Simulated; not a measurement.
The system is LaP.

```
CELL_PARAMETERS angstrom
0.00000 3.01250 3.01250
3.01250 0.00000 3.01250
3.01250 3.01250 0.00000
ATOMIC_POSITIONS crystal
La 0.00000 0.00000 0.00000
P 0.50000 0.50000 0.50000
```

| Item | Value |
| --- | --- |
| Program | unnamed code |
| Task | relaxation of cell and atoms |
| Functional | RPBE |
| Potentials or basis | all-electron LAPW, scalar-relativistic |
| Basis error allowed | 0.001 eV/atom |
| k mesh | 8 × 8 × 8 |
| Occupations | fermi-dirac, width 0.05 eV |
| Spin | no spin polarisation |

At the start: volume 27.34 Å³/atom.

Problem. How do energy, volume and symmetry change on relaxing?

Solution. Over 5 steps the energy falls by 8.9 meV/atom and the volume is 28.40 Å³/atom (+3.9 %); space group Fm-3m (No. 225, to 0.05 Å).

Step by step:
```tsv
step	energy change (eV)	largest force (eV/Å)	volume (Å³)
1	0.0000	0.0000	54.68
2	-0.0005	0.0000	59.03
3	-0.0178	0.0000	56.93
4	-0.0179	0.0000	56.80
5	-0.0179	0.0000	56.80
```

Final structure:
```
La P
1.0
     0.00000    3.05107    3.05107
     3.05107    0.00000    3.05107
     3.05107    3.05107    0.00000
La P
1 1
Direct
  0.00000 0.00000 0.00000
  0.50000 0.50000 0.50000
```

Time and hardware: the RPBE cell relaxation behind this (2 atoms in its input) needed 6.4 s of wall time on 2 threads of Intel Xeon 6975P-C (Granite Rapids), with a peak memory of 0.38 GiB. The host was shared with other jobs. The program was a development build.
